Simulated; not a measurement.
Input and command of a calculation (plane waves; scalar-relativistic PAW potentials unless the input names others):

```yaml
crystal:
  lattice:
    - [0.0, 2.82685, 2.82685]
    - [2.82685, 0.0, 2.82685]
    - [2.82685, 2.82685, 0.0]
  atoms:
    - { symbol: Ga, position: [0.0, 0.0, 0.0] }
    - { symbol: As, position: [0.75, 0.75, 0.75] }
basis:
  ecutwfc: 420
kpoints:
  mp_grid: { grid: [14, 14, 14] }
hamiltonian:
  xc: pbe
  hubbard: { sites: [{ species: Ga, l: f, u_eff: 30.0 }] }
scf:
  occupations: { method: gaussian, width: 0.05 }
  max_iter: 60
output:
  forces: true
  eigenvalues: true
  stress: true
```

```bash
dft run input.yaml --threads 1 --pin off --max-ram 2560MiB --backend cpu --events-out ev --progress --plain --runs-dir out
```

Question: What will the program do with this input?

Answer: The program refuses it, because of a U on a shell that isn't there (hamiltonian.hubbard: not typed → {"sites": [{"species": "Ga", "l": "f", "u_eff": 30.0}]}). Without that key it is accepted.

Abridged log:
```
Error: inconsistent input (hamiltonian.hubbard.sites[].l, hamiltonian.hubbard.sites[].shell): the file of Ga doesn't list 4f, and it can't be added: PBE doesn't bind the shell 4f of the free atom, whose level lies at +1.02 eV. Type an atom or ion with it (hamiltonian.pseudopotentials.projection_atoms), take another file or name another shell
```